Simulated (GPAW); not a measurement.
Runs of GPAW 26.7.0 on Sr. The structure is cubic, space group Fm-3m (No. 225). The conventional cell has a = 6.085 Å, b = 6.085 Å, c = 6.085 Å, α = 90.00°, β = 90.00°, γ = 90.00°. Sr (site symmetry m-3m) has 12 Sr at 4.30 Å as nearest neighbours. 

```csv
cell,target pressure,gap on the mesh (eV),pressure (GPa)
relaxed to 30 GPa,30 GPa,none,29.9
relaxed to 5 GPa,5 GPa,(a),4.9
relaxed to 2 GPa,2 GPa,0.17,2.0
relaxed,-,none,0.1
relaxed to 20 GPa,20 GPa,none,20.1
relaxed to 10 GPa,10 GPa,none,10.1
```

Alike in all rows: task relaxation of cell and atoms; level PBEsol; potentials or basis PAW data sets generated in the run's folder for this functional, pw; no spin polarisation; k mesh 8 × 8 × 8; cutoff (eV) 600; smearing fermi-dirac 0.05 eV.

Task: Estimate the missing entries.

Result: (a) 0.16.

Caveats: the real-space grid changes only in steps as the cell moves.

A k mesh can miss the band edges, and the runs leave out spin-orbit coupling on Sr.

A gap of «none» marks a metal or a gap under the smearing width.

Time and hardware: 6 timed runs behind this (PBEsol cell relaxation) took 31 to 42 s of wall time each (median 37 s), on one thread of Intel Xeon Platinum 8375C (Ice Lake). The hosts were shared, so the times are rough.
